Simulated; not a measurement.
Wanted: the native input for a run.

| Property | Result |
| --- | --- |
| Task | band structure |
| Functional | PBEsol |
| Potentials or basis | built-in PAW |
| Cutoff | 420 eV (not typed: the program's choice for these potentials) |
| k mesh | 6 × 6 × 5 |
| Occupations | fermi-dirac, width 0.05 eV |
| Spin | no spin polarisation |
| Path | [["X", "G", "Y"], ["L", "G", "Z"], ["N", "G", "M"], ["R", "G"]] |
| Points for each segment of the path | 10 |

CuWO4:

```
W Cu O
1.0
     4.69640    0.00000    0.00000
     0.20748    4.86918    0.00000
     0.73154    0.13478    5.78104
W Cu O
2 2 8
Direct
  0.98340 0.26700 0.82550
  0.01660 0.73300 0.17450
  0.50380 0.23620 0.33790
  0.49620 0.76380 0.66210
  0.21550 0.05120 0.09640
  0.78450 0.94880 0.90360
  0.27070 0.09560 0.61410
  0.72930 0.90440 0.38590
  0.77570 0.43240 0.12310
  0.22430 0.56760 0.87690
  0.75190 0.41710 0.64440
  0.24810 0.58290 0.35560
```

The input as run:

input.yaml

```yaml
crystal:
  lattice:
    - [4.6964, 0.0, 0.0]
    - [0.2074845662, 4.8691813598, 0.0]
    - [0.7315390857, 0.1347758051, 5.7810405412]
  atoms:
    - { symbol: W, position: [0.9834, 0.267, 0.8255] }
    - { symbol: W, position: [0.0166, 0.733, 0.1745] }
    - { symbol: Cu, position: [0.5038, 0.2362, 0.3379] }
    - { symbol: Cu, position: [0.4962, 0.7638, 0.6621] }
    - { symbol: O, position: [0.2155, 0.0512, 0.0964] }
    - { symbol: O, position: [0.7845, 0.9488, 0.9036] }
    - { symbol: O, position: [0.2707, 0.0956, 0.6141] }
    - { symbol: O, position: [0.7293, 0.9044, 0.3859] }
    - { symbol: O, position: [0.7757, 0.4324, 0.1231] }
    - { symbol: O, position: [0.2243, 0.5676, 0.8769] }
    - { symbol: O, position: [0.7519, 0.4171, 0.6444] }
    - { symbol: O, position: [0.2481, 0.5829, 0.3556] }
hamiltonian:
  xc: pbesol
  pseudopotentials: { kind: paw }
kpoints:
  mp_grid: { grid: [6, 6, 5] }
  band_path:
    path:
      - [[0.0, 0.5, 0.0], [0.0, 0.0, 0.0], [0.0, 0.0, 0.5]]
      - [[0.0, 0.5, 0.5], [0.0, 0.0, 0.0], [0.5, 0.0, 0.0]]
      - [[0.5, 0.5, 0.0], [0.0, 0.0, 0.0], [0.5, 0.0, 0.5]]
      - [[0.5, 0.5, 0.5], [0.0, 0.0, 0.0]]
    npoints: 10
scf:
  occupations: { method: fermi_dirac, width: 0.05 }
  n_extra_bands: 30
output:
  forces: true
  stress: true
  eigenvalues: true
  fatbands: true
```

Potentials or basis: built-in PAW.

The run is started by

```sh
$ dft run input.yaml --threads 4 --pin off --max-ram 11264MiB --backend cpu --events-out ev --progress --plain --runs-dir out
```

Results of the run:

```json
{"Pressure": "-0.1 GPa", "Largest force": "3.020 eV/Å", "Band gap on the k mesh": "none (metal or under the smearing width)"}
```

Caveat: the pressure holds a Pulay correction of +0.8 GPa for the finite cutoff; spin-orbit coupling is left out, which moves the levels of the heavy elements; the run has no spin polarisation; semilocal functionals often make such compounds metallic where correlation or magnetic order opens a gap, which also shifts bond lengths; the PAW data sets come from PBE, with cores solved anew for the run's functional, which leaves a small shift of forces and pressure; forces of over 1 eV/Å show positions far from the minimum, so gaps and moduli don't describe the material at rest.

Run time: 26 s on 4 threads of Intel(R) Xeon(R) Platinum 8259CL CPU @ 2.50GHz (Skylake/Cascade Lake), with other jobs on the host, peak memory 1.1 GiB.
